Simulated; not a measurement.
Input and command of a calculation (plane waves; scalar-relativistic PAW potentials unless the input names others):

```yaml
crystal:
  lattice:
    - [-2.5018846709, 3.7172317194, 4.3062106271]
    - [2.5018846709, -3.7172317194, 4.3062106271]
    - [2.5018846709, 3.7172317194, -4.3062106271]
  atoms:
    - { symbol: Ca, position: [0.7814967205, 0.5314967205, 0.25] }
    - { symbol: Ca, position: [0.2185032795, 0.4685032795, 0.75] }
    - { symbol: Cd, position: [0.628832649, 0.1653079741, 0.4635246748] }
    - { symbol: Cd, position: [0.371167351, 0.8346920259, 0.5364753252] }
    - { symbol: Cd, position: [0.7982167007, 0.8346920259, 0.9635246748] }
    - { symbol: Cd, position: [0.2017832993, 0.1653079741, 0.0364753252] }
basis:
  ecutwfc: 420
kpoints:
  mp_grid: { grid: [10, 10, 10] }
hamiltonian:
  xc: pbe
scf:
  occupations: { method: gaussian, width: 0.1 }
  convergence: { dr2_threshold: 1.0e-20 }
  max_iter: 75
output:
  forces: true
  eigenvalues: true
  stress: true
```

```bash
dft run input.yaml --threads 1 --pin off --max-ram 2560MiB --backend cpu --events-out ev --progress --plain --runs-dir out
```

Abridged log:
```
Pseudopotentials: kind: paw
Pseudopotential: Ca, paw, valence charge 10, recommended cutoff 420 eV (normal)
Pseudopotential: Cd, paw, valence charge 20, recommended cutoff 420 eV (normal)
Functional definition: PBE
Crystal: 6 atoms, lattice volume = 160.193 Å³
Basis set: ecut = 420 eV, 3135 PW (Γ), exchange–correlation on 90×90×90 points (8 copies of the dense FFT grid, shifted against one another)
Bands: 60, of which v1, the nominal top of the filled ones, is band 50 counted from 1 (49 counted from 0)
Symmetry: 8 space group operations
Space group: Imma (ITA 74), of the structure as read, at distance tolerance 5.4e-5 Å
k-points: 171 of 1000
Initial density: superposition of atomic densities (neutral atoms: chi_scale 0, normalization atom), corrected by the library's trained network
Initial wavefunctions: pseudopotential atomic-orbital guess
Functional: x = pbe(κ = 0.804, μ = 0.21951497), c = pbe(β = 0.06672455)
SCF iter   1: F=—  HF=-36653.613961 eV  |F-HF|=—  |Δ(HF+E_count)|=         —  Δρ=9.60e-4  dr2=2.82e-3  ethr=1.77e-3  ⟨swp⟩=8.9  Hψ=41756  notcnv=0  defer=18
SCF iter   2: F=—  HF=-36653.616250 eV  |F-HF|=—  |Δ(HF+E_count)|=   2.29e-3  Δρ=5.92e-4  dr2=8.27e-4  ethr=2.82e-6  ⟨swp⟩=2.7  Hψ=17124  notcnv=0  defer=23
SCF iter   3: F=—  HF=-36653.616300 eV  |F-HF|=—  |Δ(HF+E_count)|=   5.01e-5  Δρ=2.42e-4  dr2=1.66e-4  ethr=8.27e-7  ⟨swp⟩=2.7  Hψ=13966  notcnv=0  defer=23
SCF iter   4: F=—  HF=-36653.616292 eV  |F-HF|=—  |Δ(HF+E_count)|=   8.48e-6  Δρ=8.63e-5  dr2=1.23e-5  ethr=1.66e-7  ⟨swp⟩=2.4  Hψ=15170  notcnv=0  defer=23
SCF iter   5: F=—  HF=-36653.616287 eV  |F-HF|=—  |Δ(HF+E_count)|=   4.85e-6  Δρ=3.15e-5  dr2=1.52e-6  ethr=1.23e-8  ⟨swp⟩=2.0  Hψ=17526  notcnv=0  defer=23
SCF iter   6: F=—  HF=-36653.616161 eV  |F-HF|=—  |Δ(HF+E_count)|=   1.26e-4  Δρ=5.78e-6  dr2=7.25e-8  ethr=1.52e-9  ⟨swp⟩=2.0  Hψ=14145  notcnv=0  defer=23
SCF iter   7: F=—  HF=-36653.616161 eV  |F-HF|=—  |Δ(HF+E_count)|=   1.11e-8  Δρ=1.64e-6  dr2=6.99e-9  ethr=7.25e-11  ⟨swp⟩=2.0  Hψ=15185  notcnv=0  defer=23
SCF iter   8: F=—  HF=-36653.616161 eV  |F-HF|=—  |Δ(HF+E_count)|=  2.84e-10  Δρ=5.82e-7  dr2=1.26e-9  ethr=6.99e-12  ⟨swp⟩=2.1  Hψ=13226  notcnv=0  defer=23
   ...
SCF iter  13: F=—  HF=-36653.616161 eV  |F-HF|=—  |Δ(HF+E_count)|=  7.28e-12  Δρ=2.24e-9  dr2=1.19e-14  ethr=9.48e-17 (applied; sched 1.00e-12)  ⟨swp⟩=2.0  Hψ=15136  notcnv=0  defer=607
SCF iter  14: F=—  HF=-36653.616161 eV  |F-HF|=—  |Δ(HF+E_count)|=    0.00e0  Δρ=7.87e-10  dr2=1.37e-15  ethr=1.19e-17 (applied; sched 1.00e-12)  ⟨swp⟩=2.3  Hψ=12504  notcnv=0  defer=607
SCF iter  15: F=—  HF=-36653.616161 eV  |F-HF|=—  |Δ(HF+E_count)|=    0.00e0  Δρ=4.15e-10  dr2=2.37e-16  ethr=1.37e-18 (applied; sched 1.00e-12)  ⟨swp⟩=2.0  Hψ=14111  notcnv=0  defer=607
SCF iter  16: F=—  HF=-36653.616161 eV  |F-HF|=—  |Δ(HF+E_count)|=    0.00e0  Δρ=1.34e-10  dr2=3.32e-17  ethr=9.19e-19 (applied; sched 1.00e-12)  ⟨swp⟩=2.2  Hψ=17557  notcnv=0  defer=607
SCF iter  17: F=—  HF=-36653.616161 eV  |F-HF|=—  |Δ(HF+E_count)|=  1.46e-11  Δρ=3.09e-11  dr2=2.96e-18  ethr=9.19e-19 (applied; sched 1.00e-12)  ⟨swp⟩=1.0  Hψ=9653  notcnv=0  defer=607
SCF iter  18: F=—  HF=-36653.616161 eV  |F-HF|=—  |Δ(HF+E_count)|=  7.28e-12  Δρ=1.11e-11  dr2=3.53e-19  ethr=9.19e-19 (applied; sched 1.00e-12)  ⟨swp⟩=1.0  Hψ=9653  notcnv=0  defer=607
SCF iter  19: F=—  HF=-36653.616161 eV  |F-HF|=—  |Δ(HF+E_count)|=  2.18e-11  Δρ=3.76e-12  dr2=3.58e-20  ethr=9.19e-19 (applied; sched 1.00e-12)  ⟨swp⟩=1.0  Hψ=9653  notcnv=0  defer=607
SCF iter  20: F=-36653.616161 eV  HF=-36653.616161 eV  |F-HF|=1.46e-11  |Δ(HF+E_count)|=    0.00e0  Δρ=1.26e-12  dr2=5.59e-21  ethr=1.00e-12  ⟨swp⟩=5.8  Hψ=18955  notcnv=0
SCF 1 converged in 20 iterations: F = -36653.616161 eV  dr2 = 5.59e-21
SCF converged after 20 iterations
Free energy (F): -36653.616161 eV
Harris-Foulkes:  -36653.616161 eV  (|F-HF|=1.46e-11)
Internal energy: -36653.596550 eV  (E = F + TS)
E sigma→0 (E₀):  -36653.606355 eV
Entropy (-TS):   -0.019611 eV (-3.269 meV/atom)
Fermi energy:    10.329350 eV
--- Forces (eV/Å), atoms counted from 1 ---
  atom   1  Ca     0.00000000     0.00000000    -0.00224201
  atom   2  Ca     0.00000000     0.00000000     0.00224201
  atom   3  Cd     0.00000000     0.00239286     0.00040488
  atom   4  Cd     0.00000000    -0.00239286    -0.00040488
  atom   5  Cd     0.00000000     0.00239286    -0.00040488
  atom   6  Cd     0.00000000    -0.00239286     0.00040488
--- Stress (GPa, compression-positive) ---
        0.004874       0.000000       0.000000
        0.000000       0.019238       0.000000
        0.000000       0.000000      -0.032917
  P = ⅓ Tr σ = -0.0029 GPa (-0.029 kbar)
```

One setting here is needlessly strict: a threshold far tighter than needed (scf.convergence.dr2_threshold: not typed → 1e-20). It leaves the result as it was and can only cost iterations: the run converged in 20 SCF iterations with an energy at zero smearing within 0.01 meV/atom of the reference's, pressure 0.00 GPa, largest force 0.002 eV/Å, no gap on the mesh. A reference run on usual settings, whose relaxation ended at this geometry, converged, and the end of its own relaxation has pressure 0.00 GPa, largest force 0.002 eV/Å, no gap on the mesh.

It took 110 s on 1 thread of Arm Neoverse V2 (shared host), peak memory 1.1 GiB.